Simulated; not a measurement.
ZnCdTe2 (R3m) from a database structure at its r2SCAN geometry, run in a plane-wave code at 2 levels of theory. Calculated for a static, non-magnetic cell.

The HSE06 input:
```yaml
crystal:
  lattice:
    - [2.2356543481, 1.2907556397, 7.3567140714]
    - [-2.2356543481, 1.2907556397, 7.3567140714]
    - [0.0, -2.5815112793, 7.3567140714]
  atoms:
    - { symbol: Zn, position: [0.5004831012, 0.5004831012, 0.5004831012] }
    - { symbol: Cd, position: [0.9984406986, 0.9984406986, 0.9984406986] }
    - { symbol: Te, position: [0.8704252612, 0.8704252612, 0.8704252612] }
    - { symbol: Te, position: [0.380650939, 0.380650939, 0.380650939] }
kpoints:
  mp_grid: { grid: [4, 4, 4] }
  band_path:
    path:
      - [0.0, 0.0, 0.0]
      - [-0.5, -0.5, -0.5]
      - [-0.5, -0.1871891093, -0.8128108907]
      - [-0.1871891093, 0.1871891093, -0.5]
      - [0.0, 0.0, -0.5]
      - [0.0, 0.3435945546, -0.3435945546]
      - [-0.3435945546, 0.0, -0.6564054454]
      - [-0.5, 0.0, -0.5]
    npoints: 1
hamiltonian:
  xc: hse06
scf:
  occupations: { method: fixed }
  n_extra_bands: 5
output:
  forces: true
  stress: true
  eigenvalues: true
```

Main results, then, where recorded, the levels near the gap in eV from the Fermi energy (columns number the bands from 0), one row a point of the path (Γ, T, H₂, H₀, L, S₀, S₂, F):
```
Crystal: 4 atoms, lattice volume = 127.375 Å³
Symmetry: 6 space group operations
Space group: R3m (ITA 160)
```
```
Basis set: ecut = 420 eV, 2473 PW (Γ), FFT grids on a1−a3, a2−a3, a3
k-points: 13 of 64 (time reversal used)
SCF 1 stopped early in 4 iterations: F = -25535.105481 eV  dr2 = 1.05e-5
Exchange kernel: α = 0.2500, screened, ω = 0.2079 Å⁻¹, Wigner–Seitz truncation, v(0) = 1042.4258 eV·Å³, q-mesh 4×4×4
SCF 2 stopped early in 7 iterations: F = -25548.014694 eV  dr2 = 5.18e-6
hybrid outer 1: dexx = +2.222e-2 eV, tail = 1.72e-4 eV
SCF 3 converged in 5 iterations: F = -25548.014409 eV  dr2 = 4.95e-10
hybrid outer 2: dexx = +2.018e-6 eV, tail = 5.43e-8 eV, Δε = 3.20e-3 eV, ΔF = 9.28e-3 eV/Å
SCF 4 converged in 2 iterations: F = -25548.014409 eV  dr2 = 4.26e-10
hybrid outer 3: dexx = +9.038e-10 eV, tail = 1.17e-9 eV, Δε = 1.56e-4 eV, ΔF = 3.35e-4 eV/Å
Free energy (F): -25548.014409 eV
Fermi energy:    6.559580 eV
--- Forces (eV/Å), atoms counted from 1 ---
  atom   1  Zn      0.00000      0.00000      0.00534
  atom   2  Cd      0.00000      0.00000    -0.00299
  atom   3  Te      0.00000      0.00000      0.05335
  atom   4  Te      0.00000      0.00000    -0.05567
--- Stress (GPa, compression-positive) ---
        0.594104       0.000000       0.000000
        0.000000       0.594104       0.000000
        0.000000       0.000000       0.243338
  P = ⅓ Tr σ = 0.4772 GPa (4.772 kbar)
```
```tsv
band_28	band_29	band_30	band_31	band_32	band_33	band_34
-0.987	-0.141	0.000	0.000	1.640	2.699	5.291
-0.778	-0.778	-0.300	-0.300	2.432	3.312	5.683
-2.968	-2.688	-1.710	-1.594	3.752	3.896	5.687
-2.968	-2.688	-1.710	-1.594	3.752	3.896	5.687
-2.472	-2.387	-1.810	-1.341	3.328	4.016	5.239
-3.077	-2.636	-1.782	-1.579	3.612	4.441	5.265
-3.077	-2.636	-1.782	-1.579	3.612	4.441	5.265
-2.167	-2.146	-0.955	-0.845	2.491	3.126	3.244
```

The HSE06 gap is direct at Γ: 1.64 eV.

Question: Another run on the same cell gave
```
Basis set: ecut = 420 eV, 2473 PW (Γ), FFT grids on a1−a3, a2−a3, a3
k-points: 13 of 64 (time reversal used)
SCF 1 stopped early in 4 iterations: F = -25535.105049 eV  dr2 = 1.12e-5
SCF 2 stopped early in 7 iterations: F = -25545.733912 eV  dr2 = 5.07e-6
hybrid outer 1: dexx = +3.192e-2 eV, tail = 1.88e-4 eV
SCF 3 converged in 6 iterations: F = -25545.733793 eV  dr2 = 6.96e-10
hybrid outer 2: dexx = +2.988e-6 eV, tail = 8.13e-8 eV, Δε = 2.85e-3 eV, ΔF = 7.86e-3 eV/Å
SCF 4 converged in 2 iterations: F = -25545.733794 eV  dr2 = 7.28e-10
hybrid outer 3: dexx = +1.697e-9 eV, tail = 1.95e-9 eV, Δε = 1.64e-4 eV, ΔF = 1.11e-4 eV/Å
Free energy (F): -25545.733794 eV
Fermi energy:    6.219792 eV
--- Forces (eV/Å), atoms counted from 1 ---
  atom   1  Zn      0.00000      0.00000      0.00394
  atom   2  Cd      0.00000      0.00000    -0.00155
  atom   3  Te      0.00000      0.00000      0.05383
  atom   4  Te      0.00000      0.00000    -0.05621
--- Stress (GPa, compression-positive) ---
        0.455066       0.000000       0.000000
        0.000000       0.455066       0.000000
        0.000000       0.000000       0.115812
  P = ⅓ Tr σ = 0.3420 GPa (3.420 kbar)
```
```tsv
band_28	band_29	band_30	band_31	band_32	band_33	band_34
-1.005	-0.121	0.000	0.000	2.262	3.358	5.975
-0.790	-0.790	-0.311	-0.311	3.088	3.979	6.377
-3.036	-2.755	-1.739	-1.623	4.425	4.565	6.392
-3.036	-2.755	-1.739	-1.623	4.425	4.565	6.392
-2.525	-2.439	-1.844	-1.373	3.997	4.690	5.938
-3.150	-2.704	-1.812	-1.609	4.277	5.133	5.945
-3.150	-2.704	-1.812	-1.609	4.277	5.133	5.945
-2.209	-2.182	-0.962	-0.862	3.141	3.781	3.910
```
Which level of theory gave it?

Answer: It is PBE0, judged by the exchange loop and the size of the gap (a near hybrid could fit too), on 4×4×4; the blocks that differ from the first input, but for the band path:
```yaml
hamiltonian:
  xc: pbe0
```
PBE0 gives a direct gap of 2.26 eV at Γ. The mean stress, +0.3 GPa, is small, and the program warns that its thresholds are loose for a hybrid's stress.

Totals of different functionals can't be compared.

No spin-orbit coupling is included; it can move band edges with weight on the heavy atoms by tenths of an eV.

Wall time of the runs with 4 atoms in the input: PBE band structure, 19 s; PBE relaxation, 29 s; r2SCAN relaxation, 85 s; HSE06 single point, 3.9 min; PBE0 single point, 3.9 min. They ran on 2 threads of Arm Neoverse V1. Launch command: `dft run input.yaml --threads 2 --pin off --max-ram 2211MiB --backend cpu --events-out ev --progress --plain --runs-dir out`. This isn't a like-for-like benchmark. The hosts were shared with other jobs. The program was a development build.
